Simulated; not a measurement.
Run this with the program, Python API and show what comes out.

`edit_ca3sno.py`
```python
import warnings

import dft as az
from tabulate import tabulate

OCCUPATIONS = "methfessel_paxton"
SMEARING_WIDTH = 0.1


def main() -> None:
    warnings.simplefilter("ignore", az.DeckWarning)

    lattice = az.Lattice.of(
        (4.834, 0.0, 0.0),
        (0.0, 4.834, 0.0),
        (0.0, 0.0, 4.834),
    )
    sites = [
        ("Ca", (0.0, 0.5, 0.5)),
        ("Ca", (0.5, 0.0, 0.5)),
        ("Ca", (0.5, 0.5, 0.0)),
        ("Sn", (0.0, 0.0, 0.0)),
        ("O", (0.5, 0.5, 0.5)),
    ]
    crystal = az.Crystal(lattice=lattice)
    for symbol, position in sites:
        crystal = crystal.atom(symbol, position)

    calc = (
        crystal.calculation()
        .functional(az.Functional.LDA)
        .kpoints(5, center="gamma")
        .pseudopotentials("paw")
        .occupations(OCCUPATIONS, width=SMEARING_WIDTH)
        .band_table()
    )
    typed = calc.input()
    rows = []
    for value in [4, 6, 9]:
        edited = typed.set(az.key.basis.ecutrho_ratio, value)
        r = az.Session.from_dict(edited).plan().execute().report
        rows.append((value, r["free_energy_ev"], r["n_iterations"], len(r["eigenvalues_ev"][0]) if "eigenvalues_ev" in r else 0))
    print(tabulate(rows, headers=["density ratio", "F eV", "iterations", "bands listed"], floatfmt=".4f", tablefmt="pipe"))
    print(edited.to_yaml())


if __name__ == "__main__":
    main()
```

Output of `python edit_ca3sno.py`:
```text
|   density ratio |        F eV |   iterations |   bands listed |
|----------------:|------------:|-------------:|---------------:|
|               4 | -11758.8535 |            7 |             30 |
|               6 | -11758.8535 |            7 |             30 |
|               9 | -11758.8535 |            7 |             30 |
crystal:
  lattice:
    - [4.834, 0.0, 0.0]
    - [0.0, 4.834, 0.0]
    - [0.0, 0.0, 4.834]
  atoms:
    - { symbol: Ca, position: [0.0, 0.5, 0.5] }
    - { symbol: Ca, position: [0.5, 0.0, 0.5] }
    - { symbol: Ca, position: [0.5, 0.5, 0.0] }
    - { symbol: Sn, position: [0.0, 0.0, 0.0] }
    - { symbol: O, position: [0.5, 0.5, 0.5] }
kpoints:
  mp_grid:
    grid: [5, 5, 5]
    shift: [0.0, 0.0, 0.0]
hamiltonian:
  xc: lda
  pseudopotentials:
    kind: paw
scf:
  occupations:
    method: methfessel_paxton
    width: 0.1
output:
  eigenvalues: true
basis:
  ecutrho_ratio: 9
```

Absolute energies stand on the zero of these potentials, so only differences at equal settings mean something. A total without «per atom» is that of the cell as typed. Cold and Methfessel-Paxton smearing aren't meant for a gap as narrow as their width. The structure is a deposited one; some such entries were measured under pressure or heat, so a shift against it needn't be the functional's error alone. Run time: 2.6 s on 1 thread of AMD EPYC 9R45 96-Core Processor (Zen 5), on a shared host, peak memory 0.49 GiB.

(Lines on the test bed's own set-up are left out of the output.)
